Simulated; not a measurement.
Run this with the program, Python API and show what comes out.

`lica2reo6_scf.py`:
```python
import logging
import sys

import dft as az
from ase.data import atomic_numbers
import numpy as np
import spglib

logging.basicConfig(stream=sys.stdout, format="%(levelname)s %(message)s")
logger = logging.getLogger("dft_job")
logger.setLevel(logging.INFO)

XC = "pbesol"
KGRID = (4, 4, 4)
OCCUPATIONS = "fixed"

lattice = az.Lattice.of(
    (0.0, 3.897299, 3.897299),
    (3.897299, 0.0, 3.897299),
    (3.897299, 3.897299, 0.0),
)
sites = [
    ("Li", (0.5, 0.5, 0.5)),
    ("Ca", (0.25, 0.25, 0.25)),
    ("Ca", (0.75, 0.75, 0.75)),
    ("Re", (0.0, 0.0, 0.0)),
    ("O", (0.757534, 0.242466, 0.242466)),
    ("O", (0.242466, 0.757534, 0.757534)),
    ("O", (0.242466, 0.757534, 0.242466)),
    ("O", (0.757534, 0.242466, 0.757534)),
    ("O", (0.242466, 0.242466, 0.757534)),
    ("O", (0.757534, 0.757534, 0.242466)),
]
xtal = az.Crystal(lattice=lattice)
for symbol, position in sites:
    xtal = xtal.atom(symbol, position)

setup = (
    xtal.calculation()
    .basis(21 * az.Ha)
    .functional(XC)
    .kpoints(*KGRID)
    .occupations(OCCUPATIONS)
    .cutoff_correction(756)
    .density_of_states(energy_step=0.1)
)
planned = setup.session().plan(threads=1)
facts = planned.describe()
print("plan:", facts["n_bands"], "bands,", len(facts["kpoints_frac"]), "k-points, plane waves", facts["n_pw_range"], "grid", facts["fft_dense"])
done = planned.execute()
summary = done.report

energy = summary["free_energy_ev"]
logger.info("LiCa2ReO6: {:.6f} eV = {:.6f} Ry = {:.6f} Ha".format(energy, energy / 13.605693, energy / 27.211386))
logger.info("Fermi level {:.4f} eV, {} k-points, {} symmetry operations".format(summary["fermi_energy_ev"], summary["n_kpoints"], summary["n_symmetry_ops"]))

estimate = summary.get("cutoff_correction")
if estimate:
    logger.info("towards {} eV the energy would change by {:.2f} meV/atom".format(estimate["reference_ecutwfc_ev"], 1000 * estimate["energy_ev"] / len(done.lattice.sites)))

spg_cell = (done.lattice.cell_ang, [s.position_frac for s in done.lattice.sites], [atomic_numbers[s.symbol] for s in done.lattice.sites])
for tolerance in (1e-5, 1e-3, 1e-1):
    logger.info(f"symprec {tolerance:g} A: {spglib.get_spacegroup(spg_cell, symprec=tolerance)}")
print("operations used by the run:", summary["n_symmetry_ops"])

dos = done.density_of_states()
energy = np.asarray(dos.energies_ev) - dos.fermi_ev
states, count = np.asarray(dos.spin_summed_g_bin_mean_per_ev), np.asarray(dos.spin_summed_integrated)
g_fermi = float(np.interp(0.0, energy, states))
logger.info(f"g(E_F) = {g_fermi:.3f} states/eV per cell")
for low, high in ((-10, -6), (-6, -3), (-3, 0), (0, 3)):
    logger.info(f"states between {low} and {high} eV: {np.interp(high, energy, count) - np.interp(low, energy, count):.3f}")

print(setup.to_yaml())
```

Output of `python lica2reo6_scf.py`:
```text
plan: 47 bands, 8 k-points, plane waves [3655, 3708] grid [45, 45, 45]
INFO LiCa2ReO6: -17900.657466 eV = -1315.674069 Ry = -657.837034 Ha
INFO Fermi level 7.9996 eV, 8 k-points, 48 symmetry operations
INFO towards 756.0 eV the energy would change by -0.36 meV/atom
INFO symprec 1e-05 A: Fm-3m (225)
INFO symprec 0.001 A: Fm-3m (225)
INFO symprec 0.1 A: Fm-3m (225)
operations used by the run: 48
INFO g(E_F) = 0.241 states/eV per cell
INFO states between -10 and -6 eV: 0.000
INFO states between -6 and -3 eV: 13.815
INFO states between -3 and 0 eV: 22.185
INFO states between 0 and 3 eV: 6.000
crystal:
  lattice:
    - [0.0, 3.897299, 3.897299]
    - [3.897299, 0.0, 3.897299]
    - [3.897299, 3.897299, 0.0]
  atoms:
    - { symbol: Li, position: [0.5, 0.5, 0.5] }
    - { symbol: Ca, position: [0.25, 0.25, 0.25] }
    - { symbol: Ca, position: [0.75, 0.75, 0.75] }
    - { symbol: Re, position: [0.0, 0.0, 0.0] }
    - { symbol: O, position: [0.757534, 0.242466, 0.242466] }
    - { symbol: O, position: [0.242466, 0.757534, 0.757534] }
    - { symbol: O, position: [0.242466, 0.757534, 0.242466] }
    - { symbol: O, position: [0.757534, 0.242466, 0.757534] }
    - { symbol: O, position: [0.242466, 0.242466, 0.757534] }
    - { symbol: O, position: [0.757534, 0.757534, 0.242466] }
basis:
  ecutwfc: 571.4391111657479
kpoints:
  mp_grid:
    grid: [4, 4, 4]
hamiltonian:
  xc: pbesol
scf:
  occupations:
    method: fixed
output:
  dos:
    de: 0.1
  cutoff_correction: 756.0
```

Caveats:
- Absolute energies stand on the zero of these potentials, so only differences at equal settings mean something.
- No spin polarisation was allowed.
- Semilocal gaps usually lie well under measured ones.
- The Fermi level of a run with fixed occupations marks the highest occupied state on its mesh, not mid-gap.
- An absolute Fermi energy rests on an arbitrary zero of the periodic potential and has no direct meaning.
- The crystal has a gap of about 1.57 eV on the mesh; bins of finite width blur the band edges.
- Spin-orbit coupling, which matters for elements this heavy, is left out.
- This cell is a computed structure, which may not be the phase found in nature.
- The computed bands are complete only to about 6.3 eV above the Fermi level; beyond that the density of states is undercounted.
- Timing: 5.7 s on 1 thread of Arm Neoverse V1 (shared host), peak memory 0.49 GiB.

(Lines on the test bed's own set-up are left out of the output.)
